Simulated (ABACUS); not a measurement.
Write the native input for ABACUS 3.10.1 that does the following.

```
Task                                          : single point
Functional                                    : PBE
Potentials or basis                           : PseudoDojo NC SR 0.4.1 PBE standard
Cutoff                                        : 1143 eV
Density cutoff                                : 4572 eV
Basis                                         : plane waves
k mesh                                        : 8 × 8 × 5
Occupations                                   : fermi-dirac, width 0.05 eV
Spin                                          : no spin polarisation
Radial cutoff of the potentials (pseudo_rcut) : 10 bohr
SCF threshold on the density                  : 1e-08
Max SCF steps                                 : 100
Eigensolver                                   : dav
Mixing                                        : broyden
Mixing share                                  : 0.7
Symmetry key                                  : 1
Bands                                         : 29
```

Crystal: Bi2O3.

```
CELL_PARAMETERS angstrom
3.85352 0.00000 0.00000
-1.92676 3.33725 0.00000
0.00000 0.00000 5.92726
ATOMIC_POSITIONS crystal
Bi 0.33399 0.66540 0.24856
Bi 0.66904 0.32950 0.76043
O 0.00334 0.01002 0.99167
O 0.32752 0.65847 0.63777
O 0.65584 0.32165 0.36780
```

The cell comes from a database or a generator and needn't be the stable form of this composition.

The cell isn't the ideal one: atoms moved at random, drawn with an rms of 0.05 Å.

One way to write it, as run:

INPUT

```
INPUT_PARAMETERS
suffix              Bi2O3
calculation         scf
basis_type          pw
pseudo_dir          ./
symmetry            1
dft_functional      pbe
ecutwfc             84
pseudo_rcut         10
nspin               1
nbands              29
ks_solver           dav
smearing_method     fd
smearing_sigma      0.00367493
scf_thr             1e-08
scf_nmax            100
mixing_type         broyden
mixing_beta         0.7
cal_force           1
cal_stress          1
kpar                4
```

STRU

```
ATOMIC_SPECIES
Bi 208.9804 Bi.upf
O 15.9990 O.upf

LATTICE_CONSTANT
1.8897261246

LATTICE_VECTORS
3.8535231672 0.0000000000 0.0000000000
-1.9267615836 3.3372489569 0.0000000000
0.0000000000 0.0000000000 5.9272598622

ATOMIC_POSITIONS
Direct

Bi
0.0
2
0.3339870000 0.6654000000 0.2485580000 1 1 1
0.6690390000 0.3295020000 0.7604340000 1 1 1

O
0.0
3
0.0033370000 0.0100190000 -0.0083250000 1 1 1
0.3275170000 0.6584720000 0.6377700000 1 1 1
0.6558420000 0.3216540000 0.3678050000 1 1 1
```

KPT

```
K_POINTS
0
Gamma
8 8 5 0 0 0
```

Potentials or basis: PseudoDojo NC SR 0.4.1 PBE standard, plane waves.

The run is started by

```console
$ OMP_NUM_THREADS=1 mpirun -np 4 abacus > log
```

It gave:

The pressure is 5.4 GPa. The largest force is 0.376 eV/Å and the band gap on the k mesh is 1.30 eV, indirect (least direct gap 1.74 eV).

Caveat: spin-orbit coupling is left out, which as a rule narrows the gap of such compounds by several tenths of an eV; an odd mesh through Γ misses points on the zone boundary, where band edges often lie.

Wall time 84 s on 4 MPI ranks on AMD EPYC 9R45 96-Core Processor (Zen 5) (shared host), peak memory 1.1 GiB a rank.
